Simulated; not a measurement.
## H₄BrN: input, output and frames of a trajectory

The calculation used DFT PBEsol, scalar-relativistic, plane waves, PAW. The runs took a 420 eV cutoff, a shifted (0.5, 0.5, 0.5 steps) 2×2×2 mesh and Fermi–Dirac smearing (0.1 eV). The mesh is coarse. No spin polarisation.

18 atoms, starting at 1.04 times the perfect crystal's volume (space group P-43m, the cell as given, not relaxed at this level); Langevin thermostat and barostat at 1200 K (friction 0.02 fs⁻¹), target pressure 10 GPa; 80 steps of 1 fs. The run is short and not equilibrated. The steps keep the starting cell's plane waves. The time step is on the long side.

The calculation hadn't finished when its time ran out.

Command:
```bash
dft run input.yaml --threads 4 --pin off --max-ram 5120MiB --backend cpu --events-out ev --progress --plain --runs-dir out
```

Input:
```yaml
crystal:
  lattice:
    - [0.0, -4.0526376153, 4.0526376153]
    - [-4.0526376153, 4.0526376153, 0.0]
    - [-4.0526376153, -4.0526376153, -4.0526376153]
  atoms:
    - { symbol: H, position: [0.6666666667, 0.3333333333, 0.5186666667] }
    - { symbol: H, position: [0.3333333333, 0.6666666667, 0.1853333333] }
    - { symbol: H, position: [0.0, 0.0, 0.852] }
    - { symbol: H, position: [0.9013333333, 0.8026666667, 0.0493333333] }
    - { symbol: H, position: [0.568, 0.136, 0.716] }
    - { symbol: H, position: [0.2346666667, 0.4693333333, 0.3826666667] }
    - { symbol: H, position: [0.1973333333, 0.0986666667, 0.0493333333] }
    - { symbol: H, position: [0.864, 0.432, 0.716] }
    - { symbol: H, position: [0.5306666667, 0.7653333333, 0.3826666667] }
    - { symbol: H, position: [0.9013333333, 0.0986666667, 0.0493333333] }
    - { symbol: H, position: [0.568, 0.432, 0.716] }
    - { symbol: H, position: [0.2346666667, 0.7653333333, 0.3826666667] }
    - { symbol: Br, position: [0.6666666667, 0.3333333333, 0.1666666667] }
    - { symbol: Br, position: [0.3333333333, 0.6666666667, 0.8333333333] }
    - { symbol: Br, position: [0.0, 0.0, 0.5] }
    - { symbol: "N", position: [0.6666666667, 0.3333333333, 0.6666666667] }
    - { symbol: "N", position: [0.3333333333, 0.6666666667, 0.3333333333] }
    - { symbol: "N", position: [0.0, 0.0, 0.0] }
basis:
  ecutwfc: 420
kpoints:
  mp_grid: { grid: [2, 2, 2], shift: [0.5, 0.5, 0.5] }
hamiltonian:
  xc: pbesol
scf:
  occupations: { method: fermi_dirac, width: 0.1034 }
  lower_state_search: "off"
  convergence: { dr2_threshold: 1.0e-07 }
output:
  forces: true
  stress: true
md:
  timestep: 1.0
  n_steps: 80
  ensemble: npt_langevin
  temperature: 1200.0
  initial_velocities: maxwell_boltzmann
  seed: 8340
  friction: 0.02
  pressure: 10.0
```

Output (its end):
```
...
  atom  16  N      1.00470908     1.04567088     2.62514885
  atom  17  N     -1.91661926     3.29319792     0.83008605
  atom  18  N      1.34679295     1.63273609    -1.99365383
  max |Σ_I F_I| component: 1.64e-5 eV/Å
--- Stress (GPa, compression-positive) ---
        6.084678       1.987667       1.452251
        1.987667       5.675316       3.644805
        1.452251       3.644805       4.255354
  P = ⅓ Tr σ = 5.3384 GPa (53.384 kbar)
--- Band table (eV) ---
  k-point 0: bands = ["-15.0964", "-14.7256", "-14.1913", "-10.5806", "-10.2384", "-10.0472", "-5.8100", "-5.0218", "-4.6865", "-4.4713", "-4.0964", "-3.9593", "-3.7567", "-3.3122", "-3.0171", "0.8296", "0.9536", "1.3177", "1.6690", "1.9421", "2.1497", "2.5179", "2.6741", "2.7318", "8.4462", "8.8289", "9.0298", "9.5657", "9.9939", "10.6496", "10.7883", "10.9526", "11.4956", "11.6702", "12.1504", "12.4645", "12.8551", "13.1516", "13.3818", "13.7108", "14.0082", "14.2044"]
  k-point 1: bands = ["-15.0947", "-14.7285", "-14.1905", "-10.5761", "-10.2265", "-10.0643", "-5.7768", "-5.0969", "-4.6736", "-4.4430", "-4.1921", "-3.9179", "-3.6838", "-3.3056", "-3.0335", "0.8802", "1.0257", "1.3165", "1.5592", "1.9183", "2.0684", "2.5080", "2.6624", "2.8084", "8.4329", "9.0086", "9.3475", "9.6794", "9.8395", "10.1481", "10.7426", "10.9847", "11.4607", "11.6337", "12.0163", "12.2553", "12.6630", "13.3168", "13.5917", "13.8286", "14.1552", "14.6893"]
  k-point 2: bands = ["-15.1484", "-14.7503", "-14.1785", "-10.5043", "-10.2445", "-9.8524", "-5.7843", "-5.1331", "-4.7669", "-4.4644", "-4.1253", "-3.9122", "-3.7143", "-3.3567", "-3.1227", "0.9706", "1.1190", "1.2929", "1.4735", "1.5918", "1.8875", "2.5223", "2.7501", "2.8388", "8.4702", "8.6856", "9.0978", "9.2198", "9.6587", "10.0811", "10.8012", "11.2257", "11.6520", "11.7626", "12.0291", "12.4741", "13.1270", "13.3302", "14.0297", "14.2382", "14.4997", "14.8580"]
  k-point 3: bands = ["-15.1455", "-14.7552", "-14.1767", "-10.5091", "-10.2528", "-9.8300", "-5.8584", "-5.1479", "-4.7462", "-4.3594", "-4.0278", "-3.9241", "-3.8267", "-3.3892", "-3.1070", "0.8885", "1.0919", "1.3239", "1.5519", "1.8165", "1.9180", "2.4784", "2.6072", "2.6775", "8.3722", "9.0095", "9.1843", "9.4433", "9.9454", "10.0997", "10.5139", "10.9528", "11.3247", "11.7249", "12.1366", "12.4903", "12.8503", "13.2490", "13.6508", "14.0917", "14.4828", "15.1299"]
End of that report.
Error: SIGTERM received: cancelled by the caller after 3 completed SCF iterations
```

Frames along the run (Å, eV/Å; dE is the potential energy from the first frame):

```xyz
18
Lattice="0.000 -4.053 4.053 -4.053 4.053 0.000 -4.053 -4.053 -4.053" Properties=species:S:1:pos:R:3:forces:R:3 pbc="T T T" time_fs=0.00 dE_eV=0.0000 T_K=1133
H    -3.453   -3.453    0.600    0.167    0.167    0.167
H    -3.453    0.600    0.600    0.167    0.167    0.167
H    -3.453   -3.453   -3.453    0.167    0.167    0.167
H    -3.453   -0.600    3.453    0.159   -0.159   -0.159
H    -3.453   -4.652   -0.600    0.159   -0.159   -0.159
H    -3.453   -0.600   -0.600    0.159   -0.159   -0.159
H    -0.600   -0.600    0.600   -0.159   -0.159    0.159
H    -4.652   -4.652    0.600   -0.159   -0.159    0.159
H    -4.652   -0.600    0.600   -0.159   -0.159    0.159
H    -0.600   -3.453    3.453   -0.163    0.162   -0.163
H    -4.652   -3.453   -0.600   -0.163    0.162   -0.163
H    -4.652    0.600   -0.600   -0.163    0.162   -0.163
Br   -2.026   -2.026    2.026    0.000    0.001    0.000
Br   -6.079   -2.026   -2.026    0.000    0.001    0.000
Br   -2.026   -2.026   -2.026    0.000    0.001    0.000
N    -4.053   -4.053    0.000   -0.004   -0.012   -0.004
N    -4.053    0.000    0.000   -0.004   -0.012   -0.004
N     0.000    0.000    0.000   -0.004   -0.012   -0.004
18
Lattice="0.000 -4.051 4.051 -4.051 4.051 0.000 -4.051 -4.051 -4.051" Properties=species:S:1:pos:R:3:forces:R:3 pbc="T T T" time_fs=7.00 dE_eV=1.0559 T_K=912
H    -3.478   -3.573    0.611   -0.666    0.901    1.091
H    -3.188    0.547    0.318    0.624   -0.010    0.809
H    -3.383   -3.524   -3.411   -0.019    0.376   -0.272
H    -3.441   -0.620    3.437    0.969   -1.173   -0.531
H    -3.283   -4.772   -0.251   -0.791   -0.266   -1.637
H    -3.498   -0.649   -0.791   -1.068    0.464    0.587
H    -0.600   -0.567    0.595   -0.028   -0.622    0.219
H    -4.933   -4.685    0.424    2.220    1.076   -0.288
H    -4.451   -0.468    0.747   -0.043   -0.696    0.061
H    -0.560   -3.538    3.378    0.654    0.243    0.786
H    -4.565   -3.412   -0.698    1.049   -0.897   -0.196
H    -4.566    0.779   -0.328   -0.780   -0.191   -1.152
Br   -2.027   -2.016    1.996    0.061   -0.144    0.023
Br   -6.092   -2.032   -1.997    0.209   -0.074   -0.124
Br   -2.039   -2.011   -2.010   -0.069    0.166   -0.010
N    -4.068   -4.108   -0.042   -1.897   -0.762    1.147
N    -3.974   -0.011   -0.043    1.218    0.296   -0.360
N     0.064   -0.039    0.002   -1.642    1.313   -0.150
18
Lattice="0.000 -4.041 4.041 -4.041 4.041 0.000 -4.041 -4.041 -4.041" Properties=species:S:1:pos:R:3:forces:R:3 pbc="T T T" time_fs=13.00 dE_eV=1.3492 T_K=682
H    -3.736   -3.483    0.679    0.517   -0.792   -0.651
H    -2.850    0.470    0.117   -3.030   -0.842   -0.378
H    -3.248   -3.450   -3.480   -1.541   -1.449   -0.056
H    -3.291   -0.747    3.486   -1.191    0.929    0.228
H    -3.314   -4.879   -0.345   -0.374    0.663    0.064
H    -3.855   -0.637   -0.930    0.458    0.379    1.147
H    -0.612   -0.668    0.522    0.063   -0.138    0.935
H    -4.801   -4.601    0.381   -2.844   -1.487    0.633
H    -4.200   -0.547    0.744   -0.119    0.121    0.047
H    -0.453   -3.456    3.486   -0.183   -0.004   -0.888
H    -4.230   -3.435   -0.913   -0.465   -1.833    1.337
H    -4.635    0.721   -0.399    0.776   -0.250    0.740
Br   -2.021   -2.000    1.969   -0.104   -0.089    0.125
Br   -6.083   -2.036   -1.968    0.284   -0.040   -0.095
Br   -2.059   -2.012   -1.992    0.061   -0.259   -0.172
N    -4.064   -4.167   -0.082    3.226    3.651   -1.339
N    -3.894    0.015   -0.071    1.514    0.682   -1.448
N     0.074   -0.088    0.015    2.952    0.756   -0.230
18
Lattice="0.000 -4.019 4.019 -4.019 4.019 0.000 -4.019 -4.019 -4.019" Properties=species:S:1:pos:R:3:forces:R:3 pbc="T T T" time_fs=20.00 dE_eV=1.3922 T_K=702
H    -3.767   -3.581    0.651    0.610    0.609    0.422
H    -2.935    0.441   -0.015    1.575    0.663   -0.510
H    -3.308   -3.625   -3.379    1.779    1.281    1.437
H    -3.354   -0.841    3.526    0.382    0.333   -0.305
H    -3.275   -4.832   -0.390    1.555   -1.576    0.090
H    -4.074   -0.720   -0.825    1.324    0.061   -0.811
H    -0.474   -0.701    0.637   -1.341   -0.004    0.267
H    -4.905   -4.662    0.077    1.136    0.255   -0.289
H    -4.020   -0.569    0.706   -0.055    0.436    0.598
H    -0.279   -3.454    3.375   -0.560   -0.498    0.272
H    -4.081   -3.682   -0.957   -0.831    2.982   -3.520
H    -4.613    0.646   -0.296   -0.334    1.161    0.277
Br   -2.014   -1.989    1.941    0.057   -0.089    0.141
Br   -6.056   -2.038   -1.931    0.224    0.022   -0.197
Br   -2.069   -2.021   -1.952    0.262   -0.243   -0.173
N    -3.979   -4.168   -0.151   -2.441   -2.106    3.613
N    -3.825    0.018   -0.127   -2.980   -2.345    0.499
N     0.121   -0.121    0.038   -0.363   -0.944   -1.810
18
Lattice="0.000 -3.990 3.990 -3.990 3.990 0.000 -3.990 -3.990 -3.990" Properties=species:S:1:pos:R:3:forces:R:3 pbc="T T T" time_fs=27.00 dE_eV=1.6141 T_K=687
H    -3.729   -3.661    0.718   -0.840    0.048   -1.166
H    -2.897    0.483   -0.395   -0.503   -0.079    0.745
H    -3.226   -3.567   -3.145   -0.626   -0.844   -2.203
H    -3.284   -0.841    3.449    0.664   -0.283    0.189
H    -3.139   -4.896   -0.302   -0.812    1.473   -0.602
H    -3.689   -0.827   -0.903   -1.079    0.715    0.588
H    -0.525   -0.706    0.685    0.503    0.094   -0.863
H    -4.814   -4.840   -0.275    1.379    1.608    0.915
H    -3.789   -0.432    0.800    0.472   -0.062   -0.558
H    -0.370   -3.603    3.368    0.146    0.405    0.409
H    -4.119   -3.557   -1.109    0.704   -0.026    1.637
H    -4.522    0.720   -0.127   -0.448   -0.591   -0.939
Br   -2.016   -1.985    1.908    0.119   -0.252    0.159
Br   -6.005   -2.046   -1.896    0.240   -0.279   -0.237
Br   -2.066   -2.018   -1.918    0.009   -0.080   -0.258
N    -3.943   -4.134   -0.211   -0.622   -2.887   -0.483
N    -3.798   -0.029   -0.166    1.325    0.010    0.202
N     0.175   -0.186    0.055   -0.631    1.031    2.464
18
Lattice="0.000 -3.951 3.951 -3.951 3.951 0.000 -3.951 -3.951 -3.951" Properties=species:S:1:pos:R:3:forces:R:3 pbc="T T T" time_fs=34.00 dE_eV=1.5985 T_K=865
H    -4.014   -3.651    0.703    0.321    0.137   -0.368
H    -2.925    0.588   -0.612   -0.817   -0.363    1.030
H    -3.145   -3.569   -3.289    0.089   -0.351    1.118
H    -2.991   -0.756    3.427   -1.193   -0.119   -0.103
H    -2.939   -4.603   -0.230   -1.304    0.366   -0.410
H    -3.753   -0.767   -0.869   -0.234   -0.734   -0.106
H    -0.488   -0.851    0.594    0.612   -0.787    0.722
H    -4.617   -4.741   -0.201   -3.273   -3.107   -0.754
H    -3.434   -0.481    0.757    0.019    0.317   -0.109
H    -0.369   -3.559    3.634   -0.580    0.790   -1.846
H    -3.970   -3.261   -0.962   -0.086   -1.931    1.044
H    -4.620    0.493   -0.192    0.956   -0.342    0.392
Br   -2.020   -1.979    1.865    0.119   -0.236    0.117
Br   -5.935   -2.056   -1.877    0.451   -0.178   -0.122
Br   -2.045   -2.008   -1.886    0.299   -0.277   -0.339
N    -3.907   -4.117   -0.231    4.147    4.647    0.759
N    -3.692   -0.033   -0.150   -0.349    1.350   -1.113
N     0.232   -0.289    0.105    0.823    0.818    0.086
18
Lattice="0.000 -3.913 3.913 -3.913 3.913 0.000 -3.913 -3.913 -3.913" Properties=species:S:1:pos:R:3:forces:R:3 pbc="T T T" time_fs=40.00 dE_eV=2.0391 T_K=782
H    -4.074   -3.624    0.630    0.061    0.673    2.888
H    -3.054    0.637   -0.584    1.110    0.911   -0.862
H    -3.076   -3.676   -3.051   -0.281   -0.784   -0.546
H    -3.029   -0.737    3.354    0.548   -0.705   -0.318
H    -2.920   -4.376   -0.374    2.174   -1.610    0.493
H    -3.942   -0.781   -0.801    1.188   -0.194   -0.137
H    -0.278   -1.100    0.690   -0.289    0.358   -0.324
H    -4.620   -4.870   -0.336    1.640    1.750   -0.515
H    -3.130   -0.537    0.682   -0.804    0.532   -0.052
H    -0.268   -3.499    3.551   -0.041   -1.545    0.828
H    -3.817   -3.247   -0.793   -1.015    0.736   -1.795
H    -4.602    0.322   -0.136    0.016    0.930    1.590
Br   -2.018   -1.985    1.837    0.348   -0.228    0.115
Br   -5.857   -2.048   -1.885    0.396   -0.109    0.024
Br   -2.017   -2.001   -1.846    0.421   -0.482   -0.362
N    -3.841   -4.072   -0.208   -3.142   -1.562   -0.804
N    -3.629   -0.035   -0.118   -2.103   -2.074   -0.432
N     0.262   -0.371    0.166   -0.229    3.403    0.208
18
Lattice="0.000 -3.861 3.861 -3.861 3.861 0.000 -3.861 -3.861 -3.861" Properties=species:S:1:pos:R:3:forces:R:3 pbc="T T T" time_fs=47.00 dE_eV=2.0960 T_K=1029
H    -3.988   -3.763    0.851   -0.504   -0.444   -1.458
H    -3.070    0.733   -0.603   -0.242   -1.008    0.154
H    -2.941   -3.975   -2.815   -0.298    0.710   -1.364
H    -3.114   -0.830    3.236    0.626    0.379    0.673
H    -2.784   -4.400   -0.258   -1.413    0.513    0.259
H    -3.754   -0.864   -0.904   -0.562    1.337    1.002
H    -0.146   -1.281    0.676   -0.358    0.471   -0.213
H    -4.354   -4.755   -0.736   -0.192    0.338    1.559
H    -2.943   -0.578    0.504   -0.060    0.272    0.263
H    -0.484   -3.724    3.672    0.318    0.457    0.879
H    -3.882   -3.155   -0.907    0.230   -1.342    2.098
H    -4.381    0.401    0.428    0.645   -1.327   -1.018
Br   -2.020   -1.995    1.803    0.545   -0.404    0.090
Br   -5.751   -2.041   -1.904    0.424   -0.403    0.206
Br   -1.968   -1.982   -1.807    0.434   -0.121   -0.419
N    -3.804   -4.028   -0.166    1.461    0.858   -2.145
N    -3.594   -0.083   -0.145   -0.501    0.754   -0.067
N     0.280   -0.427    0.240   -0.554   -1.039   -0.498
18
Lattice="0.000 -3.807 3.807 -3.807 3.807 0.000 -3.807 -3.807 -3.807" Properties=species:S:1:pos:R:3:forces:R:3 pbc="T T T" time_fs=54.00 dE_eV=2.7211 T_K=958
H    -4.297   -3.976    0.789    1.361    0.114   -1.563
H    -3.144    0.647   -0.775   -0.423   -0.323    0.957
H    -2.977   -3.794   -2.895    0.961    0.824    1.174
H    -2.954   -0.752    3.195   -1.072    0.353    0.534
H    -2.676   -4.374    0.078   -1.963    1.266   -0.535
H    -3.801   -0.824   -0.882   -1.315   -0.692    0.378
H    -0.188   -1.338    0.702    0.955    0.148   -0.088
H    -4.175   -4.655   -0.633   -1.459   -2.636   -2.072
H    -2.776   -0.554    0.375    0.280   -0.265   -0.411
H    -0.680   -3.765    4.009    1.695    0.106   -0.919
H    -3.935   -3.107   -0.588    0.430    2.001   -1.114
H    -4.067    0.212    0.701   -1.188   -0.144   -1.105
Br   -2.012   -1.984    1.765    0.551   -0.338    0.209
Br   -5.639   -2.039   -1.922    0.630   -0.670    0.300
Br   -1.939   -1.954   -1.784    0.572   -0.146   -0.810
N    -3.695   -3.966   -0.158    1.225   -1.035    5.628
N    -3.570   -0.131   -0.155    1.798    1.637    0.613
N     0.263   -0.491    0.259   -3.040   -0.200   -1.178
18
Lattice="0.000 -3.769 3.769 -3.769 3.769 0.000 -3.769 -3.769 -3.769" Properties=species:S:1:pos:R:3:forces:R:3 pbc="T T T" time_fs=60.00 dE_eV=3.1704 T_K=1099
H    -4.374   -4.121    0.494   -1.095    0.086    2.637
H    -3.355    0.559   -0.832    0.293    0.896   -0.094
H    -3.027   -3.530   -2.852    0.190   -1.536   -0.175
H    -2.985   -0.643    3.251   -0.215    0.167   -1.383
H    -2.776   -4.105    0.181    4.237   -0.837    2.045
H    -4.268   -0.767   -0.757    1.529   -0.019    0.953
H    -0.030   -1.412    0.729    0.108    0.608    0.241
H    -4.000   -4.891   -0.744    1.089    2.611    0.049
H    -2.653   -0.587    0.172   -0.876   -0.392    0.199
H    -0.635   -3.645    4.136   -0.995   -0.009   -1.375
H    -3.793   -2.938   -0.504    0.268   -1.850   -0.387
H    -4.215    0.163    0.583    0.265    0.461    0.871
Br   -2.011   -1.973    1.745    0.668   -0.400    0.510
Br   -5.551   -2.039   -1.948    0.599   -0.607    0.412
Br   -1.914   -1.934   -1.763    0.498   -0.454   -0.851
N    -3.643   -3.955   -0.147   -4.987   -0.255   -4.181
N    -3.558   -0.162   -0.132   -2.237   -0.687   -1.651
N     0.180   -0.494    0.287    0.662    2.216    2.180
18
Lattice="0.000 -3.723 3.723 -3.723 3.723 0.000 -3.723 -3.723 -3.723" Properties=species:S:1:pos:R:3:forces:R:3 pbc="T T T" time_fs=67.00 dE_eV=3.1419 T_K=1413
H    -4.495   -4.067    0.606    1.649   -0.246   -2.363
H    -3.592    0.754   -0.797    0.435   -2.289    0.738
H    -3.024   -3.505   -2.881   -0.078    0.769    0.074
H    -3.188   -0.489    3.103    0.088   -0.823    0.763
H    -2.758   -4.029    0.510   -1.702    0.314   -1.150
H    -4.395   -0.790   -0.453   -0.452   -0.917   -1.490
H     0.218   -1.297    0.937   -0.997    0.115   -0.911
H    -3.409   -4.693   -0.889   -0.829   -0.248    0.615
H    -2.804   -0.782    0.003    0.135    0.357    0.304
H    -0.802   -3.626    3.789   -0.141   -0.718    0.998
H    -3.579   -3.018   -0.688   -0.242   -1.065    0.844
H    -4.194    0.136    0.687    1.297    0.107    0.161
Br   -2.000   -1.949    1.732    0.180   -0.577    0.588
Br   -5.430   -2.006   -1.964   -0.310   -0.444    0.272
Br   -1.877   -1.911   -1.725    0.533   -0.306   -0.904
N    -3.648   -3.965   -0.172    1.005    1.046    2.625
N    -3.637   -0.186   -0.162   -1.917    3.293    0.830
N     0.060   -0.432    0.334    1.347    1.633   -1.994
```

Cost: of two timed runs behind this (inputs of 18 atoms; 1 unconverged or failed), the shorter lasted 1.6 s of wall time and the longer 2.6 min, on 4 threads (processor not recorded). The program was a development build.
